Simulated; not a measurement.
The system is Fe.

```xyz
2
Lattice="2.4154 0.0000 0.0000 1.2013 2.3587 0.0000 0.0073 -0.0002 4.2731" Properties=species:S:1:pos:R:3 pbc="T T T"
Fe    0.6084    0.5412    1.0683
Fe    3.0155    1.8173    3.2048
```

This isn't the form of Fe at room conditions, which is bcc.

- Program: an electronic-structure code
- Task: relaxation of cell and atoms
- Functional: PBEsol
- Dispersion: D4
- Potentials or basis: built-in PAW
- Cutoff: 420 eV (not typed: the program's choice for these potentials)
- k mesh: 12 × 11 × 6
- Occupations: fermi-dirac, width 0.05 eV
- Spin: collinear spin, ferromagnetic start
- Starting moments: [3.0, 3.0] μB

At the start: volume 12.17 Å³/atom.

Where does the relaxation end?

It ends after 11 steps and the volume is 10.69 Å³/atom (-12.1 %); space group Im-3m (No. 229, to 0.05 Å); moment 4.16 μB per cell.

The path:
```
step  energy change (eV)  largest force (eV/Å)  volume (Å³)
   1              0.0000                0.0773        24.34
   2             -0.0938                0.0691        22.94
   3             -0.1216                0.2337        21.87
   4             -0.2667                0.6507        20.78
   5             -0.4238                0.4389        20.69
   6             -0.5104                0.1433        21.30
   7             -0.5136                0.0106        21.38
   8             -0.5136                0.0006        21.37
   9             -0.5133                0.0006        21.37
  10             -0.5133                0.0001        21.39
  11             -0.5133                0.0001        21.39
```

Final structure:
```xyz
2
Lattice="2.3948 -0.2053 -0.0021 0.9906 2.1951 -0.0007 0.0035 -0.0002 3.9170" Properties=species:S:1:pos:R:3 pbc="T T T"
Fe    0.8472    0.4974    0.9785
Fe    2.5416    1.4923    2.9356
```

Caveat: the plane-wave basis is chosen anew once the cell has moved, so the energies of steps on either side of that aren't comparable; pairwise dispersion overbinds metals, which lowers pressure and volume; the PAW data sets come from PBE, with cores solved anew for the run's functional, which leaves a small shift of forces and pressure.

Timing: the PBEsol+D4 cell relaxation behind this (2 atoms in its input) needed 5.7 min of wall time on 2 threads of Intel Xeon at 2.5 GHz (Skylake/Cascade Lake), with a peak memory of 0.65 GiB. Launch command: `dft run input.yaml --threads 2 --pin off --max-ram 5632MiB --backend cpu --events-out ev --progress --plain --runs-dir out`. The host was shared with other jobs. The program was a development build.
